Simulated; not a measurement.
# As: competing structures

All numbers below come from an electronic-structure code, DFT r2SCAN, scalar-relativistic, plane waves, PAW. Settings: cutoff 500 eV, Γ-centred meshes no coarser than 0.19 Å⁻¹ for metals and 0.3 Å⁻¹ for insulators (2π included), Gaussian smearing.

All energies are static (0 K, no zero-point motion). Larger cells and other orderings weren't all tried, so the list isn't exhaustive. The k mesh leaves about 4 meV/atom of noise in metals. No dispersion correction is applied, so the spacing between layers, chains or molecules is poorly fixed, and with it the volume and density (As R-3m, As Cmce, As I4/mmm). No run is spin-polarised.

```
 #               started from         space group  atoms  V (Å³/atom)  ΔE (meV/atom)  gap on mesh (eV)
 1              database cell      R-3m (No. 166)      2         28.3              0              0.59
 2              database cell       Cmce (No. 64)      4         24.7              3              0.20
 3              database cell     Pm-3m (No. 221)      1         19.8            160              0.00
 4  lonsdaleite type, changed  P6_3/mmc (No. 194)      4         26.2            227              0.00
 5              beta-tin type  I4_1/amd (No. 141)      2         19.9            332              0.00
 6      simple hexagonal type    P6/mmm (No. 191)      1         19.7            392              0.00
 7  alpha-boron type, changed      R-3m (No. 166)     12         24.1            407              0.00
 8               diamond type     Fd-3m (No. 227)      2         27.9            426              0.00
 9     graphite type, changed  P6_3/mmc (No. 194)      4         23.2            509              0.00
10                   bcc type     Im-3m (No. 229)      1         18.8            620              0.00
11          indium (bct) type    I4/mmm (No. 139)      1         20.3            628              0.00
12                 omega type    P6/mmm (No. 191)      3         19.0            628              0.00
13         samarium (9R) type      R-3m (No. 166)      3         19.3            703              0.00
14                   hcp type  P6_3/mmc (No. 194)      2         19.0            708              0.00
15                  dhcp type  P6_3/mmc (No. 194)      4         19.2            717              0.00
16                   fcc type     Fm-3m (No. 225)      1         19.1            766              0.00
17   beta-tungsten (A15) type     Pm-3n (No. 223)      8         19.4            803              0.00
```

The first two are tied within the noise. The first: Space group R-3m (No. 166), trigonal, a = 3.588 Å, c = 15.224 Å. Around As lie 3 As at 2.48 Å.

Space group R-3m:H (No. 166). a = 3.588 Å, b = 3.588 Å, c = 15.224 Å, α = 90.00°, β = 90.00°, γ = 120.00°
```json
{"atom": "As", "site": "6c", "symmetry": "3m", "x": "0.3333", "y": "0.6667", "z": "0.8782"}
```

The second: Space group Cmce (No. 64), orthorhombic, a = 3.646 Å, b = 11.398 Å, c = 4.746 Å. As has 3 As at 2.47–2.48 Å.

Cost: 23 of the runs behind this (r2SCAN cell relaxation) needed 4.5 s to 6.4 min of wall time each (median 70 s), on 1 to 4 threads (processor not recorded). The program was a development build.
